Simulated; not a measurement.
## ZnSe with oxygen replacing Se: Gradients around a point defect

Defect: oxygen replacing Se, neutral cell, 54 atoms; a supercell of ZnSe (zinc blende type, F-43m) built from a structure deposited in the COD, with all atoms left at the host's positions.

```cif
data_Zn27Se26O
_symmetry_space_group_name_H-M 'F-43m'
_symmetry_Int_Tables_number 216
_cell_length_a 17.0028
_cell_length_b 17.0028
_cell_length_c 17.0028
_cell_angle_alpha 90.000
_cell_angle_beta 90.000
_cell_angle_gamma 90.000
loop_
_atom_site_label
_atom_site_type_symbol
_atom_site_symmetry_multiplicity
_atom_site_Wyckoff_symbol
_atom_site_fract_x
_atom_site_fract_y
_atom_site_fract_z
Zn1 Zn 16 e 0.4167 0.0833 0.4167
Zn3 Zn 24 g 0.7500 0.0833 0.7500
Zn5 Zn 48 h 0.7500 0.9167 0.5833
Zn14 Zn 4 d 0.7500 0.7500 0.7500
Zn18 Zn 16 e 0.0833 0.5833 0.9167
O O 4 a 0.5000 0.0000 0.5000
Se29 Se 48 h 0.6667 0.0000 0.6667
Se32 Se 16 e 0.8333 0.8333 0.6667
Se36 Se 16 e 0.1667 0.6667 0.8333
Se42 Se 24 f 0.0000 0.6667 0.0000
```

One atom of each set is listed; the run and its k-mesh use a cell of 54 atoms with edges of 12.02, 12.02, 12.02 Å.

The numbers come from a DFT calculation (PBE, plane waves and PAW, scalar-relativistic, 420 eV cutoff, Γ-centred 2×2×2 k-points, Fermi–Dirac smearing 0.01 eV).

C_Q = eQV_zz/h, which is 24.18 MHz for Q = 1 b and V_zz = 10²¹ V/m²; η = (V_xx − V_yy)/V_zz.

Moments used: Q(17O) = -25.58 mb; Q(67Zn) = 122.0 mb. A dash for C_Q marks nuclei without such a moment.

Q: What gradients do the nuclei at and around the defect feel?

A: The run is not spin-polarised.

| site | atoms alike | distance (Å) | to the next image (Å) | V_zz (10²¹ V/m²) | η | C_Q (MHz) |
| --- | --- | --- | --- | --- | --- | --- |
| O | 1 | 0.00 | 12.02 | 0.00 | – | 0 |
| Zn1 | 4 | 2.45 | 10.12 | 3.59 | 0.00 | 10.6 |
| Se29 | 12 | 4.01 | 8.02 | 1.22 | 0.01 | – |
| Zn5 | 12 | 4.70 | 8.38 | 0.026 | 0.60 | 0.076 |
| Se42 | 6 | 5.67 | 8.96 | 0.044 | 0.36 | – |
| Zn3 | 6 | 6.18 | 6.18 | -0.076 | 0.29 | -0.225 |
| Se36 | 4 | 6.94 | 6.94 | -0.033 | 0.00 | – |
| Se32 | 4 | 6.94 | 6.94 | 0.005 | 0.00 | – |
| Zn18 | 4 | 7.36 | 7.36 | 0.016 | 0.00 | 0.046 |
| Zn14 | 1 | 7.36 | 7.36 | 0.00 | – | 0 |

In the pure host every site is cubic and has no gradient, so all of these come from the defect and its images; values under about 0.05 can also be numerical noise.

The impurity has 4 Zn at 2.45 Å.

The defect repeats with the cell of 54 atoms, so it feels its images. Zn3, Se36, Se32, Zn18 and Zn14 lie about as near to a second image as to the first, so V_zz and η there (zeros too) aren't those beside a lone defect. The neighbours have not yet relaxed around the defect (largest force 1.4 eV/Å), and relaxing can change the values around it severalfold.

A run of the calculation behind this (54 atoms in its input) took 88 s on 4 threads of Arm Neoverse V1, with a peak memory of 5.7 GiB. Command: `dft run input.yaml --threads 4 --pin off --max-ram 8192MiB --backend cpu --events-out ev --progress --plain --runs-dir out`. The machine was shared, so the time is rough. The program was a development build.
